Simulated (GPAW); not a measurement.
# Al2O3 (Pm) in GPAW: single point with PBE

Aim: the single point of Al2O3 with PBE.

Program: GPAW 26.7.0. These are calculated values, not measurements. Logs are shortened: lines on timing, memory, paths and dates and some standing lists are left out, and cuts for length are marked. The log counts tension as positive stress, the text compression.

## (1) The cell of the first run

The structure is monoclinic, space group Pm (No. 6). Conventional cell: a = 2.872 Å, b = 9.337 Å, c = 2.884 Å, α = 90.00°, β = 119.57°, γ = 90.00°. Al (site symmetry 1) has 3 O at 1.79 to 1.80 Å as nearest neighbours. O (site symmetry 1) has 3 Al at 1.79 to 1.80 Å as nearest neighbours. O (site symmetry m) is surrounded by 6 Al at 2.17 to 2.18 Å.

The cell comes from a database or a generator and needn't be the stable form of this composition.

## (2) Single point, PBE (strain = -0.01)

Input file run.py:

```python
from ase.dft.bandgap import bandgap
from ase.io import read, write
from ase.units import Bohr, GPa
from gpaw import GPAW, PW
from gpaw.elf import elf_from_dft_calculation

atoms = read('POSCAR')

calc = GPAW(mode=PW(800),
            xc='PBE',
            kpts={'size': (8, 8, 3), 'gamma': True},
            occupations={'name': 'fermi-dirac', 'width': 0.05},
            nbands=24,
            convergence={'density': 1e-05, 'energy': 1e-05},
            maxiter=150,
            txt='gpaw.txt')
atoms.calc = calc
energy = atoms.get_potential_energy()
forces = atoms.get_forces()
stress = atoms.get_stress()
calc.write('gs.gpw')
write('result.traj', atoms)
print(f'Energy: {energy:.6f} eV')
print('Forces (eV/A):')
print(forces.round(4))
print('Stress (GPa):', (stress / GPa).round(3))
print('Fermi level:', round(calc.get_fermi_level(), 4), 'eV')
print(f'Gap: {bandgap(calc)[0]:.4f} eV, direct: {bandgap(calc, direct=True)[0]:.4f} eV')

# fields on the real-space grid
write('density.cube', atoms, data=calc.get_pseudo_density() * Bohr**3)
write('potential.cube', atoms, data=calc.get_electrostatic_potential())
write('elf.cube', atoms, data=elf_from_dft_calculation(calc).data)
```

Input file POSCAR:

```
Al2O3
1.0
    2.8843249483     -0.0144216247      0.0000000000
   -1.4546519676      2.5051094904      0.0000000000
    0.0000000000      0.0000000000      9.3367544600
Al O
2 3
Direct
    0.0000000000      0.0000000000      0.8500076700
    0.0000000000      0.0000000000      0.1499923300
    0.3333333333      0.6666666667      0.7776830800
    0.6666666667      0.3333333333      0.0000000000
    0.3333333333      0.6666666667      0.2223169200
```

Potentials or basis: GPAW PAW data sets (gpaw-data 1.2.1), pw.

The run is started by

```bash
OMP_NUM_THREADS=1 python run.py
```

gpaw.txt:

```text
__  _  _
 | _ |_)|_||  |
 |__||  | ||/\| - 26.7.0

Input parameters:
  mode=PW(ecut=800.0),
  convergence={'density': 1e-05, 'energy': 1e-05},
  kpts=MonkhorstPack(size=(8, 8, 3), gamma=True),
  maxiter=150,
  nbands=24,
  occupations=Occupations(name='fermi-dirac', width=0.05),
  xc=XC(name='PBE')

Diagonalizing LCAO Hamiltonian
Converting LCAO to pw mode

       Al

        O

       Al
           O

Atoms  # Å, Bohr magnetons
|   | symbol |         x |        y |        z |    initial magnetic moments |
|---|--------|-----------|----------|----------|-----------------------------|
| 0 |     Al |  0.000000 | 0.000000 | 7.936313 | ( 0.0000,  0.0000,  0.0000) |
| 1 |     Al |  0.000000 | 0.000000 | 1.400442 | ( 0.0000,  0.0000,  0.0000) |
| 2 |      O | -0.008326 | 1.665266 | 7.261036 | ( 0.0000,  0.0000,  0.0000) |
| 3 |      O |  1.437999 | 0.825422 | 0.000000 | ( 0.0000,  0.0000,  0.0000) |
| 4 |      O | -0.008326 | 1.665266 | 2.075718 | ( 0.0000,  0.0000,  0.0000) |

Unit cell  # Å
| periodic |         x |         y |        z |  lengths |     angles |
|----------|-----------|-----------|----------|----------|------------|
|      yes |  2.884325 | -0.014422 | 0.000000 | 2.884361 |  90.000000 |
|      yes | -1.454652 |  2.505109 | 0.000000 | 2.896823 |  90.000000 |
|      yes |  0.000000 |  0.000000 | 9.336754 | 9.336754 | 120.429098 |

Number of symmetries: 2
Symmetry operations  # r_c * U_cc + t_c -> r_c
|   | kind |            matrix            |
|---|------|------------------------------|
| 0 |  E   |  1, 0, 0,  0, 1, 0,  0, 0, 1 |
| 1 |  σ   |  1, 0, 0,  0, 1, 0,  0, 0,-1 |

BZ-sampling:
  Number of BZ points: 192
  Number of IBZ points: 68

  Monkhorst-Pack size: [8, 8, 3]
  Monkhorst-Pack shift: [0.0625, 0.0625, 0.0]

K-points  # in reciprocal-cell coordinates
|     |                                coordinates |     weight |
|-----|--------------------------------------------|------------|
|   0 | (  0.00000000,   0.00000000,   0.00000000) | 0.00520833 |
|   1 | (  0.00000000,   0.00000000,   0.33333333) | 0.01041667 |
|   2 | (  0.00000000,   0.12500000,   0.00000000) | 0.01041667 |
|   3 | (  0.00000000,   0.12500000,   0.33333333) | 0.02083333 |
|   4 | (  0.00000000,   0.25000000,   0.00000000) | 0.01041667 |
|   5 | (  0.00000000,   0.25000000,   0.33333333) | 0.02083333 |
|   6 | (  0.00000000,   0.37500000,   0.00000000) | 0.01041667 |
|   7 | (  0.00000000,   0.37500000,   0.33333333) | 0.02083333 |
|   8 | (  0.00000000,   0.50000000,   0.00000000) | 0.00520833 |
|   9 | (  0.00000000,   0.50000000,   0.33333333) | 0.01041667 |
| ... |                                            |            |
|  67 | (  0.50000000,   0.50000000,   0.33333333) | 0.01041667 |

Plane wave coefficients: 3511
Cutoff: 800.0 eV

Spin-components: 1 (collinear spins)
Bands:           24
Projectors:      25
Spin-degeneracy: 2
Datatype:        complex128

Parallelization:
  kpt:    1
  domain: 1
  band:   1

Density:
  Valence electrons: 24.0
  Components: 1
  Grid points: [20 20 63]
  Charge: 0.0  # |e|

Potential:
  Grid points: [20 20 63]

species:
  Al:
    name:    Aluminium
    Z:       13.0
    valence: 3
    core:    10
    charge:  0.0  # [|e|]
    compensation charges:
      type: gauss
      rc: 0.34  # [Å]
      lmax: 2
    cutoffs:
      filter: 1.91  # [Å]
      core: 2.36  # [Å]
    projectors
    | kind |    occ | energy [eV] | rcut [Å] |
    |------|--------|-------------|----------|
    |   3s |  2.000 |      -7.753 |    1.085 |
    |   3p |  1.000 |      -2.712 |    1.085 |
    |    s |        |      19.459 |    1.085 |
    |    p |        |      24.499 |    1.085 |
    |    d |        |       0.000 |    1.085 |

    Using partial waves for Al as LCAO basis

  O:
    name:    Oxygen
    Z:       8.0
    valence: 6
    core:    2
    charge:  0.0  # [|e|]
    compensation charges:
      type: gauss
      rc: 0.21  # [Å]
      lmax: 2
    cutoffs:
      filter: 1.17  # [Å]
      core: 0.83  # [Å]
    projectors
    | kind |    occ | energy [eV] | rcut [Å] |
    |------|--------|-------------|----------|
    |   2s |  2.000 |     -23.961 |    0.688 |
    |   2p |  4.000 |      -9.029 |    0.598 |
    |    s |        |       3.251 |    0.688 |
    |    p |        |      18.182 |    0.598 |
    |    d |        |       0.000 |    0.619 |

    Using partial waves for O as LCAO basis

Reference energy: -19329.403433  # eV

eigensolver:
  PPCG
  Converge bands: occupied
  niter=2

density mixing:
  MSR1-Mixer
  Pratt-step length: 0.05
  Maximum mixing coefficient: 0.75
  Old densities: 10
  SVD Regularization: 0.005
  Good broyden scale: 1.0
  Trust region scale: 1.0
  Backstep threshold: 4.0
  History deletion threshold: 6.0
  Fourier metric: weight=20.0, sigma=0.015

occupation numbers:
  Fermi-Dirac:
    width: 0.0500  # eV

poisson solver:
  ecut: 6400.0  # eV

xc functional:
  name: PBE with 2 nearest neighbor stencil

convergence criteria:
[... 6 lines left out ...]
|iter     | |      energy | eigst |  dens |
|---------|-|-------------|-------|-------|
|iter:   1| |  -40.650945 | +0.09 |       |
|iter:   2| |  -39.644568 | -1.99 | -0.70 |
|iter:   3| |  -36.787802 | -0.91 | -0.75 |
|iter:   4| |  -36.823337 | -3.01 | -1.33 |
|iter:   5| |  -36.845778 | -3.11 | -1.61 |
|iter:   6| |  -36.843122 | -3.94 | -2.28 |
|iter:   7| |  -36.843204 | -5.54 | -2.83 |
|iter:   8| |  -36.843226c| -6.44 | -3.22 |
|iter:   9| |  -36.843226c| -7.72c| -4.04 |
|iter:  10| |  -36.843226c| -7.51c| -4.60 |
|iter:  11| |  -36.843226c| -8.62c| -5.34c|

Converged in 11 steps
Energy contributions relative to reference atoms: (reference = -19329.403433)

Energy contributions:
  Kinetic:          39.182037
  Coulomb:         -35.974564
  Zero:              0.681308
  External:          0.000000
  Xc:              -40.732007
  Entropy:          -0.000000
  Spinorbit:         0.000000
  ----------------------------
  Free energy:     -36.843226
  Extrapolated:    -36.843226

dipole moment: (-4.920333, -8.420606, -26.190997)  # |e|*Ang

Fermi level: 2.044
Eigenvalues  # (at kpt = [0.000, 0.000, 0.000])
| band index |      eig [eV] | occ [0-2] |
|------------|---------------|-----------|
|          0 |       -17.709 |     2.000 |
|        ... |               |           |
|          4 |        -1.174 |     2.000 |
|          5 |        -0.545 |     2.000 |
|          6 |        -0.491 |     2.000 |
|          7 |        -0.319 |     2.000 |
|          8 |        -0.270 |     2.000 |
|          9 |         0.427 |     2.000 |
[... 8 lines left out ...]
|         18 |        15.773 |     0.000 |
|         19 |        15.896 |     0.000 |
|        ... |               |           |
|         23 |        17.811 |     0.000 |

Gap: 4.811 eV
Transition (v -> c):
  (s=0, k=12, n=11, [0.12, -0.25, 0.00]) -> (s=0, k=0, n=12, [0.00, 0.00, 0.00])
Direct/indirect transitions are different
Direct gap: 5.041 eV
Transition at: (s=0, k=0, n=11, [0.00, 0.00, 0.00])

Forces  # eV/Ang
|        x |        y |        z |
|----------|----------|----------|
|  0.14394 |  0.00222 |  0.17750 |  # Al   0
|  0.14394 |  0.00222 | -0.17750 |  # Al   1
| -0.09455 | -0.00246 | -0.21833 |  # O    2
| -0.09875 |  0.00048 |  0.00000 |  # O    3
| -0.09455 | -0.00246 |  0.21833 |  # O    4

Stress tensor  # eV/Ang^3
|         x |         y |         z |
|-----------|-----------|-----------|
| -0.011855 | -0.007792 |  0.000000 |
| -0.007792 | -0.011875 |  0.000000 |
|  0.000000 |  0.000000 | -0.005113 |

# Writing to gs.gpw (mode='')
```

It took 97 s on 1 thread of Arm Neoverse V1, shared host; peak memory 0.31 GiB.

What came out:

* Free energy: -36.8432 eV
* Pressure: 1.5 GPa
* Largest force: 0.238 eV/Å
* Band gap on the k mesh: 4.81 eV, indirect (least direct gap 5.04 eV)

Forces in eV/Å, atoms in the order of the input:
```
Al   0.144  0.002  0.177
Al   0.144  0.002 -0.177
O   -0.095 -0.002 -0.218
O   -0.099  0.000  0.000
O   -0.095 -0.002  0.218
```

Stress tensor (GPa, compression positive):
```
1.90 1.25 0.00
1.25 1.90 0.00
0.00 0.00 0.82
```

Caveat: the density grid can change from cell to cell, which puts small steps into energies and stress; an odd mesh through Γ misses points on the zone boundary, where band edges often lie.
